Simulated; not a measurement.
# ZnNi: atoms shaken at random, then relaxed in the fixed cell

The calculation used an electronic-structure code, DFT, PBEsol, PAW with the program's default frozen-core files, scalar-relativistic.

Command: `dft run input.yaml --threads 1 --pin off --max-ram 3072MiB --backend cpu --events-out ev --progress --plain --runs-dir out` The run took 73 s on 1 thread of Intel(R) Xeon(R) Platinum 8488C (Sapphire Rapids) (shared host), peak memory 0.68 GiB.

```yaml
crystal:
  lattice:
    - [2.7541809127, 0.0, 0.0]
    - [0.0, 2.7541809127, 0.0]
    - [0.0, 0.0, 3.214]
  atoms:
    - { symbol: Zn, position: [0.54380003, 0.50428134, 0.47147334] }
    - { symbol: Ni, position: [-0.03599432, -0.07230515, -0.02676323], spin: 1.5 }
magnetization:
  spin_polarized: true
kpoints:
  mp_grid: { grid: [8, 8, 7] }
scf:
  occupations: { method: fermi_dirac, width: 0.05 }
hamiltonian:
  xc: pbesol
  pseudopotentials: { kind: paw }
output:
  forces: true
  stress: true
  efg: { contact_densities: true }
relax:
  f_tol: 0.01
  max_steps: 80
```

The run is spin-polarised from parallel moments and ends with 0.00 μB in the cell; other orders may lie lower.

The geometry is COD entry 1538139, unchecked; take it as a test cell. It is an old determination, and later ones may differ. The listed cell was then made from it by scaling, straining or moving an atom.

The cutoff is 420 eV; energies and pressures of the walk include the program's estimate of the Pulay term. The PAW files were made with PBE; their cores are remade for this functional.

Each frame lists Cartesian positions (Å) and forces (eV/Å). Free energies count from the first step, -9086.1414 eV.

The walk took 4 evaluations in all; steps that aren't listed are left out.

Step 1: E = 0.0 meV

```
Zn    1.4977    1.3889    1.5153    -1.157  -1.125   0.049
Ni   -0.0991   -0.1991   -0.0860     1.157   1.125  -0.049
```

Step 2: E = -114.3 meV

```
Zn    1.4672    1.3597    1.5161    -0.793  -0.768   0.030
Ni   -0.0686   -0.1700   -0.0868     0.793   0.768  -0.030
```

(1) How does the relaxation end?

Results:

(1) It converges, with a = 2.754 Å, b = 2.754 Å, c = 3.214 Å, α = 90.00°, β = 90.00°, γ = 90.00° for the cell as listed; within 0.05 Å it has space group P4/mmm; smaller departures are within what the tolerances leave open. The last solve (at the final positions) gives E = -232.0 meV:
```
Zn    1.3885    1.2843    1.5188    -0.006  -0.008  -0.008
Ni    0.0101   -0.0946   -0.0895     0.006   0.008   0.008
```
